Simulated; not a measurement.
# Gd$_{2}$In: levels along high-symmetry lines

```
CELL_PARAMETERS angstrom
5.41300 0.00000 0.00000
-2.70650 4.68780 0.00000
0.00000 0.00000 6.75600
ATOMIC_POSITIONS crystal
Gd 0.33333 0.66667 0.75000
Gd 0.66667 0.33333 0.25000
Gd 0.00000 0.00000 0.00000
Gd 0.00000 0.00000 0.50000
In 0.33333 0.66667 0.25000
In 0.66667 0.33333 0.75000
```

Atoms are numbered in the order listed.

The cell is COD entry 1522649, as deposited and not checked against the literature; nothing was relaxed.

Where the f shell is localised, expect the real compound to differ from this run without U.

Other magnetic orders may lie lower; this is the state that the run reached.

No spin–orbit coupling, which matters for the heavy atoms here.

Computed with DFT, PBE, all-electron LAPW, scalar-relativistic.

The runs use a Γ-centred 7×7×5 k mesh, Fermi–Dirac smearing of 0.03 eV, basis error target 0.5 meV/atom, spin-polarised from start moments Gd1 7, Gd2 7, Gd3 7, Gd4 7 μB, ending with a cell moment of 30.08 μB.

Points in fractions of the reciprocal vectors of this cell: Γ (0, 0, 0), M (0.5, 0, 0), K (0.333, 0.333, 0), A (0, 0, 0.5), L (0.5, 0, 0.5), H (0.333, 0.333, 0.5). The path joins them by straight lines in the order Γ–M–K–Γ–A–L–H–A–L; legs that retrace an earlier one aren't tabulated. Energies are in eV from the Fermi level.

(1) List the spin-up levels at A between -8 and 6 eV.

(2) List the spin-down levels at L between -8 and 6 eV.

(3) List the spin-down levels at M between -8 and 6 eV.

(4) What is the band gap?

Answers

(1) -5.98 (×2), -4.70 (×2), -4.68 (×4), -4.66 (×8), -4.59 (×6), -4.57 (×2), -4.56 (×4), -4.55 (×2), -1.63 (×4), -1.27 (×2), -0.14 (×4), 1.05 (×2), 3.19 (×4), 3.67 (×4), 4.03 (×2), 5.84 (×2).

(2) -4.88 (×2), -2.47 (×2), -0.61 (×2), -0.40 (×2), 0.33 (×2), 0.37 (×2), 0.51 (×2), 0.53 (×2), 0.53 (×2), 0.57 (×2), 0.58 (×2), 0.59 (×2), 0.65 (×2), 0.66 (×2), 0.67 (×2), 0.70 (×2), 0.76 (×2), 0.82 (×2), 1.26 (×2), 1.56 (×2), 2.28 (×2), 2.85 (×2), 3.69 (×2), 3.89 (×2), 4.51 (×2), 5.04 (×2).

(3) -5.20, -5.10, -2.68, -0.97, -0.52, -0.51, -0.41, -0.40, -0.23, 0.39, 0.40, 0.43, 0.48, 0.48, 0.51, 0.52, 0.53, 0.54, 0.58, 0.60, 0.61, 0.61, 0.62, 0.63 (×3), 0.66, 0.68, 0.68, 0.69, 0.70, 0.73 (×2), 0.80, 0.83, 0.88, 0.91, 1.13, 1.47, 1.70, 2.15, 2.34, 2.59, 2.81, 3.50, 3.52, 4.15, 4.25, 4.42, 4.53, 4.59.

(4) none: bands cross the Fermi level, a metal.

Timing: the run behind this (6 atoms in its input) took 2.9 min (wall time) on 2 threads (processor not recorded). The program was a development build.
